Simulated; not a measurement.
# InP (P6_3mc): convergence with ecutfock ratio

Aim: find how far ecutfock ratio must go before the results for InP settle, at PBE0. This setting moves, with any that are tied to it; all else stays.

Everything below comes from runs of the program. Logs are shortened: lines on timing, memory, paths and dates and some standing lists are left out, and cuts for length are marked.

## (1) Starting point

The structure is hexagonal, space group P6_3mc (No. 186). Conventional cell: a = 4.168 Å, b = 4.168 Å, c = 6.840 Å, α = 90.00°, β = 90.00°, γ = 120.00°. In (site symmetry 3m) has 4 P at 2.55 to 2.56 Å as nearest neighbours. P (site symmetry 3m) has 4 In at 2.55 to 2.56 Å as nearest neighbours.

Measurements of this composition are mostly on another form, of space group No. 216.

## (2) With ecutfock ratio 1

input.yaml

```yaml
crystal:
  lattice:
    - [4.1681106533, 0.0, 0.0]
    - [-2.0840553266, 3.6096897115, 0.0]
    - [0.0, 0.0, 6.83999007]
  atoms:
    - { symbol: In, position: [0.3333333333, 0.6666666667, 0.00019625] }
    - { symbol: In, position: [0.6666666667, 0.3333333333, 0.50019625] }
    - { symbol: P, position: [0.3333333333, 0.6666666667, 0.37480475] }
    - { symbol: P, position: [0.6666666667, 0.3333333333, 0.87480475] }
hamiltonian:
  xc: pbe0
  pseudopotentials: { kind: paw }
kpoints:
  mp_grid: { grid: [4, 4, 2] }
scf:
  occupations: { method: gaussian, width: 0.05 }
  exx: { ecutfock_ratio: 1 }
output:
  forces: true
  stress: true
  eigenvalues: true
```

Potentials or basis: built-in PAW.

Run with:

```bash
> dft run input.yaml --threads 2 --pin off --max-ram 5632MiB --backend cpu --events-out ev --progress --plain --runs-dir out
```

It took 81 s on 2 threads of Intel Xeon at 2.50GHz (Skylake/Cascade Lake), shared host; peak memory 0.83 GiB.

Results:

```
Free energy            : -12715.8281 eV
Pressure               : -0.3 GPa
Largest force          : 0.011 eV/Å
Band gap on the k mesh : 2.11 eV, direct
```

## (3) With ecutfock ratio 2

Edit input.yaml of step 2 so:

```diff
@@ -17,3 +17,3 @@
   occupations: { method: gaussian, width: 0.05 }
-  exx: { ecutfock_ratio: 1 }
+  exx: { ecutfock_ratio: 2 }
 output:
```

Potentials or basis: built-in PAW.

Run with:

```bash
> dft run input.yaml --threads 2 --pin off --max-ram 5632MiB --backend cpu --events-out ev --progress --plain --runs-dir out
```

Run time: 90 s. Hardware: 2 threads of Intel Xeon at 2.50GHz (Skylake/Cascade Lake), shared host; peak memory 0.93 GiB.

Results:

- Free energy: -12715.8821 eV
- Pressure: -0.3 GPa
- Largest force: 0.011 eV/Å
- Band gap on the k mesh: 2.11 eV, direct

## (4) With ecutfock ratio 3

Edit input.yaml of step 3 so:

```diff
@@ -17,3 +17,3 @@
   occupations: { method: gaussian, width: 0.05 }
-  exx: { ecutfock_ratio: 2 }
+  exx: { ecutfock_ratio: 3 }
 output:
```

Run with:

```bash
> dft run input.yaml --threads 2 --pin off --max-ram 5632MiB --backend cpu --events-out ev --progress --plain --runs-dir out
```

It took 80 s on 2 threads of Intel Xeon at 2.50GHz (Skylake/Cascade Lake), shared host; peak memory 0.98 GiB.

The run converged. Its results:

| Quantity | Value |
| --- | --- |
| Free energy | -12715.8822 eV |
| Pressure | -0.3 GPa |
| Largest force | 0.011 eV/Å |
| Band gap on the k mesh | 2.11 eV, direct |

## (5) With ecutfock ratio 4

Edit input.yaml of step 4 so:

```diff
@@ -17,3 +17,3 @@
   occupations: { method: gaussian, width: 0.05 }
-  exx: { ecutfock_ratio: 3 }
+  exx: { ecutfock_ratio: 4 }
 output:
```

Potentials or basis: built-in PAW.

Run with:

```bash
> dft run input.yaml --threads 2 --pin off --max-ram 5632MiB --backend cpu --events-out ev --progress --plain --runs-dir out
```

What it wrote:

```text
Warning: output.stress: scf.convergence.dr2_threshold = 1e-7 eV (the SCF's general default) is looser than the 4e-10 eV advised for a printed stress (1e-10 eV for each atom of the cell: 4). What an SCF threshold leaves in a stress goes as its square root, and in the free energy as the threshold itself, and one threshold admits the most on a small cell: of the crystals measured, under no hybrid functional and no lock of the moments, on runs that ended without the residual-converged pass, on stresses that held no estimate of that error, the worst erred by over 100 MPa in a component at 1e-7 eV an atom and by under 5 at 1e-10. Set scf.convergence.dr2_threshold to 4e-10 eV or tighter. The threshold is an SCF's pass mark: one that does not reach it within its budget of iterations ends unconverged, or closes short of it on a stop that the run arms, and scf.convergence.dr2_threshold's page says what that costs each kind of run
Warning: output.stress: scf.exx.energy_threshold = 1e-6 eV is looser than the 4e-8 eV advised for a stress under a hybrid functional (1e-8 eV for each atom of the cell: 4). Every SCF of the exchange loop can meet its threshold on dr2 while the loop round them stops early: no threshold on dr2 bounds what that leaves in the stress. Set scf.exx.energy_threshold to 4e-8 eV or tighter. The threshold is the loop's pass mark: a loop that does not reach it within its budget of cycles ends unconverged, and scf.exx.energy_threshold's page has the law
Warning: RAYON_NUM_THREADS=2 ignored (pool sized by the plan → 2); use --threads N
Engine: dft, x86_64-unknown-linux-gnu
Pseudopotentials: kind: paw
Pseudopotential: In, paw, valence charge 13, recommended cutoff 420 eV (normal), In.paw
Pseudopotential: P, paw, valence charge 5, recommended cutoff 420 eV (normal), P.paw
Functional definition: PBE0
  parameter a = 0.25
  parameter kappa = 0.804
  parameter beta = 0.06672455060314922
  exchange = (1 - a)*pbe_x(kappa = kappa, mu = beta*pi^2/3) + a*exact_x
  correlation = pbe_c(beta = beta)
Crystal: 4 atoms, lattice volume = 102.912 Å³
Basis set: ecut = 420 eV, 1985 PW (Γ), exchange–correlation on 60×60×96 points (8 copies of the dense FFT grid, shifted against one another)
Bands: 22, of which v1, the nominal top of the filled ones, is band 18 counted from 1 (17 counted from 0)
Symmetry: 12 space group operations
Space group: P63mc (ITA 186), of the structure as read, at distance tolerance 4.7e-5 Å
k-points: 8 of 32
Non-local potential: In, projectors of the file, l = 0: 2, l = 1: 2, l = 2: 2, l = 3: 2
Non-local potential: P, projectors of the file, l = 0: 2, l = 1: 2, l = 2: 2
PAW form: soft (Blöchl's): semilocal exchange-correlation on the pseudo side does not see the compensation charge
PAW frozen core: In, regenerated for the run's functional, and the local potential with it (the file was generated under x = pbe(κ = 0.804, μ = 0.2195149727645171), c = pbe(β = 0.06672455060314922))
PAW frozen core: P, regenerated for the run's functional, and the local potential with it (the file was generated under x = pbe(κ = 0.804, μ = 0.2195149727645171), c = pbe(β = 0.06672455060314922))
PAW one-centre angular grid: In, 590 points (default); XC on 64 Gauss nodes
PAW one-centre angular grid: P, 110 points (default); XC on 64 Gauss nodes
Initial density: superposition of atomic densities (neutral atoms: chi_scale 0, normalization atom), corrected by the library's trained network
Initial wavefunctions: pseudopotential atomic-orbital guess
Functional: x = pbe(κ = 0.804, μ = 0.2195149727645171), c = pbe(β = 0.06672455060314922), warm-up for x = 0.75 pbe(κ = 0.804, μ = 0.2195149727645171) + 0.25 exact, c = pbe(β = 0.06672455060314922)
SCF iter   1: F=—  HF=-12707.872711 eV  |F-HF|=—  |Δ(HF+E_count)|=         —  Δρ=1.85e-3  dr2=5.25e-3  ethr=1.77e-3  ⟨swp⟩=10.0  Hψ=876  notcnv=0
preconditioner: auto → none  [insulator: Δε(μ)=0.641 eV  Ē_g=13.262 eV  σ=0.050 eV  W_gap=1.00  n_scr=22 (ndim 8)  ℏωp=22.0 eV  f_vac=0.034  D(μ)=0.00/eV (n_scr^D=0)]
[... 24 lines left out ...]
SCF iter   3: F=—  HF=-12715.882162 eV  |F-HF|=—  |Δ(HF+E_count)|=   7.24e-8  Δρ=5.39e-6  dr2=2.67e-8  ethr=6.29e-10  ⟨swp⟩=3.1  Hψ=385  notcnv=0
SCF iter   4: F=—  HF=-12715.882162 eV  |F-HF|=—  |Δ(HF+E_count)|=   1.15e-7  Δρ=2.55e-6  dr2=9.88e-9  ethr=4.11e-11  ⟨swp⟩=5.0  Hψ=611  notcnv=0  defer=2
SCF iter   5: F=-12715.882162 eV  HF=-12715.882162 eV  |F-HF|=2.36e-11  |Δ(HF+E_count)|=   3.86e-9  Δρ=2.64e-7  dr2=7.54e-10  ethr=2.61e-11  ⟨swp⟩=4.0  Hψ=411  notcnv=0
SCF 3 converged in 5 iterations: F = -12715.882162 eV  dr2 = 7.54e-10
  Residual-converged pass: ⟨swp⟩=3.5  Hψ=469  notcnv=0  max |occ|·‖R‖ = 5.8e-7 eV (tolerance 6.3e-7 eV)  dr2=7.72e-10  dr2_onsite=1.38e-11  max |Δocc| = 9.1e-203
hybrid outer 2: dexx = +1.248e-6 eV, tail = 1.03e-8 eV, Δε = 1.54e-3 eV (about 3.85e-5 eV left of the loop's levels), ΔF = 1.15e-3 eV/Å (tail 3.49e-4)
hybrid SCF converged: 2 outer / 11 inner (+3 warm-up), last move |dexx| = 1.25e-6 eV, tail = 1.03e-8 eV
Stability not checked: this state was not tested for a lower state beside it, because the functional holds exact exchange (a hybrid, or Hartree-Fock), whose exchange loop this test does not read (fock_operator; see scf.lower_state_search)
Free energy (F): -12715.882163 eV
Frozen-core exchange: fock
Harris-Foulkes:  -12715.882163 eV  (|F-HF|=2.18e-11)
Internal energy: -12715.882163 eV  (E = F + TS)
E sigma→0 (E₀):  -12715.882163 eV
Fermi energy:    7.064312 eV
--- Per-component energies (eV) ---
  E_band       = -183.751389
  E_kinetic    = 626.602753
  E_local      = -2829.610175  (includes V_loc(G=0)·N_el)
  E_nonlocal   = 802.003538
  E_hartree    = 1118.826930
  E_xc         = -424.976112
  E_vxc        = -246.636783  (∫ρ·V_xc dr)
  E_exx        = -95.679699  (= α·E_x^exact, valence–valence)
  E_paw        = -9492.862517  (= ΣΔE_a)
  E_vpaw       = -582.405451  (= ΣTr[D̂ρ^β])
  E_aug_tail   = 0.000059  (compensation charges beyond the density's cutoff)
  E_ewald      = -2421.090957
  E_core_change = 0.904017  (= ΣΔE_core)
  E_smearing   = -0.000000  (= −TS)
  E_closure    = -0.000000  (closes the sum)
  Σ components = -12715.882163   (vs F -12715.882163, Δ=0.00e0)
--- Forces (eV/Å), atoms counted from 1 ---
  atom   1  In    -0.00000000    -0.00000000     0.01083209
  atom   2  In     0.00000000     0.00000000     0.01083209
  atom   3  P     -0.00000000    -0.00000000    -0.01083816
  atom   4  P     -0.00000000     0.00000000    -0.01083816
  max |Σ_I F_I| component: 1.22e-5 eV/Å
--- Stress (GPa, compression-positive) ---
       -0.070480      -0.000000      -0.000000
       -0.000000      -0.070480      -0.000000
        0.000000       0.000000      -0.662616
  P = ⅓ Tr σ = -0.2679 GPa (-2.679 kbar)
--- Band table (eV; the first three rows and the last of 8) ---
  k-point 0: bands = ["-10.1150", "-10.0094", "-10.0016", "-10.0016", "-9.9790", "-9.9790", "-9.8704", "-9.8704", "-9.8405", "-9.8405", "-6.7085", "-4.8970", "-0.2562", "4.8822", "4.8822", "5.9166", "6.0075", "6.0075", "8.1203", "8.6278", "11.4652", "11.4652"]
  k-point 1: bands = ["-10.0629", "-10.0629", "-9.9917", "-9.9917", "-9.9917", "-9.9917", "-9.8541", "-9.8541", "-9.8541", "-9.8541", "-5.9962", "-5.9962", "2.2611", "2.2611", "5.3888", "5.3888", "5.3888", "5.3888", "9.2441", "9.2441", "12.1017", "12.1017"]
  k-point 2: bands = ["-10.1432", "-10.0609", "-9.9876", "-9.9800", "-9.9490", "-9.9486", "-9.8806", "-9.8644", "-9.8561", "-9.8337", "-6.0671", "-4.4654", "-0.0088", "2.4592", "3.0201", "4.0715", "5.1798", "5.4232", "9.6110", "9.8692", "11.6591", "12.0855"]
  k-point 7: bands = ["-10.1320", "-10.1320", "-9.9550", "-9.9550", "-9.9448", "-9.9448", "-9.8679", "-9.8679", "-9.8483", "-9.8483", "-4.6145", "-4.6145", "0.1500", "0.1500", "3.0221", "3.0221", "4.2891", "4.2891", "10.0751", "10.0751", "12.1384", "12.1384"]
```

Run time: 78 s. Hardware: 2 threads of Intel Xeon at 2.50GHz (Skylake/Cascade Lake), shared host; peak memory 0.98 GiB.

Results:

| Item | Value |
| --- | --- |
| Free energy | -12715.8822 eV |
| Pressure | -0.3 GPa |
| Largest force | 0.011 eV/Å |
| Band gap on the k mesh | 2.11 eV, direct |

## (6) The series at a glance

| ecutfock ratio | energy less the tightest run, at zero smearing (meV/atom) | SCF cycles | CPU time (s) | peak memory (GiB) |
| --- | --- | --- | --- | --- |
| 1 | 13.51 | 14 | 68 | 0.83 |
| 2 | 0.00 | 14 | 81 | 0.93 |
| 3 | 0.00 | 14 | 87 | 0.98 |
| 4 | 0.00 | 14 | 86 | 0.98 |

Against the tightest run, the energy stays within 1 meV/atom from 2 on. The tightest run that finished is the yardstick and may itself not be fully converged.

Caveats: all runs use coarse meshes; spin-orbit coupling is left out, which moves the levels of the heavy elements; the PAW data sets come from PBE, with cores solved anew for the run's functional, which leaves a small shift of forces and pressure; the thresholds are loose for stress.
